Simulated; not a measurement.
## ZrSe3: relaxation of cell and atoms with PBEsol+D3(BJ)-ATM

The system is ZrSe3.

```
Zr Se
1.0
     5.41090    0.00000    0.00000
     0.00000    3.74880    0.00000
    -1.22942    0.00000    9.36363
Zr Se
2 6
Direct
  0.71500 0.75000 0.34400
  0.28500 0.25000 0.65600
  0.11200 0.75000 0.83100
  0.88800 0.25000 0.16900
  0.54400 0.75000 0.82600
  0.45600 0.25000 0.17400
  0.23800 0.75000 0.44600
  0.76200 0.25000 0.55400
```

```yaml
Program: an electronic-structure code
Task: relaxation of cell and atoms
Functional: PBEsol
Dispersion: D3(BJ)-ATM
Potentials_or_basis: built-in PAW
Cutoff: "420 eV (not typed: the program's choice for these potentials)"
k_mesh: 5 × 7 × 3
Occupations: fermi-dirac, width 0.05 eV
Spin: no spin polarisation
```

```yaml
Relaxed_volume: 21.76 Å³/atom
Relaxed_cell: a = 5.226 Å, b = 3.678 Å, c = 9.135 Å, α = 90.00°, β = 97.36°, γ = 90.00°
Space_group_after_relaxing_to_0.05_Å: P2_1/m (No. 11)
Energy_gained_by_relaxing: 21.8 meV/atom
Ionic_steps: 10
Pressure_after_relaxing: 0.0 GPa
Band_gap_on_the_k_mesh: none (metal or under the smearing width)
```

Step by step:
```csv
step,energy change (eV),largest force (eV/Å),volume (Å³)
1,0.0000,0.2753,189.94
2,-0.0265,0.4386,166.76
3,-0.1489,0.2669,174.16
4,-0.1593,0.1931,173.07
5,-0.1729,0.1438,173.96
6,-0.1758,0.0311,174.01
7,-0.1760,0.0134,174.12
8,-0.1761,0.0118,174.11
9,-0.1761,0.0003,174.12
10,-0.1742,0.0004,174.12
```

Final structure:
```
Zr Se
1.0
     5.22572    0.00000    0.00494
     0.00000    3.67775    0.00000
    -1.17879    0.00000    9.05869
Zr Se
2 6
Cartesian
  3.3305 2.7583 3.0427
  0.7164 0.9194 6.0209
  -0.4334 2.7583 7.6773
  4.4804 0.9194 1.3863
  1.9674 2.7583 7.5343
  2.0795 0.9194 1.5293
  0.7126 2.7583 4.0206
  3.3344 0.9194 5.0430
```

Levels at points of the mesh, in eV from the Fermi level:
```csv
k point,band 58,band 59,band 60,band 61,band 62,band 63
"(0.00, 0.00, 0.00)",-0.79,-0.41,0.04,0.44,0.85,2.69
```

Wall time 58 s on 4 threads of Arm Neoverse V2, on a shared host, peak memory 0.82 GiB.

Caveat: the plane-wave basis is chosen anew once the cell has moved, so the energies of steps on either side of that aren't comparable; the PAW data sets come from PBE, with cores solved anew for the run's functional, which leaves a small shift of forces and pressure.
